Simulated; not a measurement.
Starting structure, (001) slab as cut from the bulk (CdTe, P6_3mc (No. 186), (0 0 1) face):

```xyz
8
Lattice="4.6767 0.0000 0.0000 -2.3384 4.0502 0.0000 0.0000 0.0000 27.4598" Properties=species:S:1:pos:R:3 pbc="T T T"
Te    2.3384    1.3501    7.5000
Cd    0.0000    2.7001    8.4616
Te    0.0000    2.7001   11.3327
Cd    2.3384    1.3501   12.2943
Te    2.3384    1.3501   15.1655
Cd    0.0000    2.7001   16.1271
Te    0.0000    2.7001   18.9982
Cd    2.3384    1.3501   19.9598
```

Theory: DFT PBE, scalar-relativistic, plane waves, PAW. Settings: cutoff 420 eV, Γ-centred mesh 6×6×1 on the computed 8-atom cell, Gaussian smearing of 0.05 eV; no spin polarisation. A dipole correction removes the field between periodic images along c.

All atoms are free. The cell is fixed. Force threshold 0.02 eV/Å.

(1) Where does it end?

## Answers

(1) The energy falls by 0.463 eV in 13 steps, to:

```yaml
crystal:
  lattice:
    - [4.67673, 0.00000, 0.00000]
    - [-2.33837, 4.05017, 0.00000]
    - [0.00000, 0.00000, 27.45980]
  atoms:
    - { symbol: Te, position: [0.66667, 0.33333, 0.27799] }
    - { symbol: Cd, position: [0.33333, 0.66667, 0.30589] }
    - { symbol: Te, position: [0.33333, 0.66667, 0.42117] }
    - { symbol: Cd, position: [0.66667, 0.33333, 0.44605] }
    - { symbol: Te, position: [0.66667, 0.33333, 0.56424] }
    - { symbol: Cd, position: [0.33333, 0.66667, 0.59798] }
    - { symbol: Te, position: [0.33333, 0.66667, 0.70934] }
    - { symbol: Cd, position: [0.66667, 0.33333, 0.67734] }
```

The reference crystal is the wurtzite form of CdTe, which isn't its usual structure.

Cost: 1 run of about 6.8 core-minutes, on Intel Xeon Platinum 8488C (Sapphire Rapids) (shared hosts).